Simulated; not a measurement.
The system is NbPd2.

```xyz
3
Lattice="-1.4176 1.9723 4.2205 1.4176 -1.9723 4.2205 1.4176 1.9723 -4.2205" Properties=species:S:1:pos:R:3 pbc="T T T"
Pd    0.0000    0.0000    2.8144
Pd    0.0000    0.0000    5.6265
Nb    0.0000    0.0000    0.0000
```

The cell comes from a database or a generator and needn't be the stable form of this composition.

Base run:

| Item | Value |
| --- | --- |
| Program | unnamed code |
| Functional | r2SCAN |
| Potentials or basis | all-electron LAPW, scalar-relativistic |
| Cutoff | 237 eV |
| Density cutoff | 946 eV |
| Basis error allowed | 0.002 eV/atom |
| k mesh | 11 × 11 × 11 |
| Occupations | fermi-dirac, width 0.05 eV |
| Spin | no spin polarisation |

Its results: pressure -2.0 GPa; largest force 0.028 eV/Å.

Question: After a change of settings the same cell gave: pressure -11.3 GPa; largest force 0.074 eV/Å. Which change was it?
A. functional from r2SCAN to LDA
B. functional from r2SCAN to PBEsol; basis error allowed from 0.002 eV/atom to 0.001 eV/atom
C. functional from r2SCAN to PBEsol
D. functional from r2SCAN to PBEsol; k mesh from 11 × 11 × 11 to 8 × 8 × 8

Answer: A.

Not every run made on this cell is shown here.

Wall-clock times with 3 atoms in the input: PBEsol band structure (2 runs), 27 to 55 s each; LDA band structure, 52 s; r2SCAN band structure, 55 s; PBEsol single point, 94 s. They ran on 2 threads of Arm Neoverse V2. The times give a sense of scale, and aren't a controlled comparison. The hosts were shared with other jobs. The program was a development build.
